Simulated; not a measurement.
Runs of the program on MnO2. The structure is hexagonal, space group P6_3/mmc (No. 194). The conventional cell has a = 2.855 Å, b = 2.855 Å, c = 10.222 Å, α = 90.00°, β = 90.00°, γ = 120.00°. Mn (site symmetry -3m) is surrounded by 6 O at 1.90 Å. O (site symmetry 3m) has 3 Mn at 1.90 Å as nearest neighbours. Measurements of this composition are mostly on another form, of space group No. 136.

```csv
task,level,cutoff (eV),basis error allowed,gap on the mesh (eV),pressure (GPa),moment (μB),largest force (eV/Å)
band structure,LDA,417,0.002 eV/atom,(a),-7.9,6.00,0.59
band structure,PBEsol,417,0.002 eV/atom,0.81,-2.3,6.00,0.19
single point,PBEsol,451,0.001 eV/atom,0.81,-2.3,6.00,0.19
band structure,r2SCAN,418,0.002 eV/atom,2.05,(b),6.00,0.13
```

Alike in all rows: potentials or basis all-electron LAPW, scalar-relativistic; spin collinear, ferromagnetic start; cell as given; k mesh 11 × 11 × 3; smearing fermi-dirac 0.05 eV.

**Question.** Estimate the missing entries.

**Answer.** (a) 0.51; (b) -1.2.

Caveats: only a ferromagnetic start was run, and an antiferromagnetic order may lie lower in energy; an odd mesh through Γ misses points on the zone boundary, where band edges often lie (some runs).

Not every run made on this cell is shown here.

Wall-clock times with 6 atoms in the input: PBEsol single point, 51 s; LDA band structure, 92 s; PBEsol band structure, 1.8 min; r2SCAN band structure, 2.3 min. They ran on 4 threads of Arm Neoverse V1 or Intel Xeon at 2.5 GHz (Skylake/Cascade Lake). Each time covers all that its run computed. The hosts were shared with other jobs. The program was a development build.
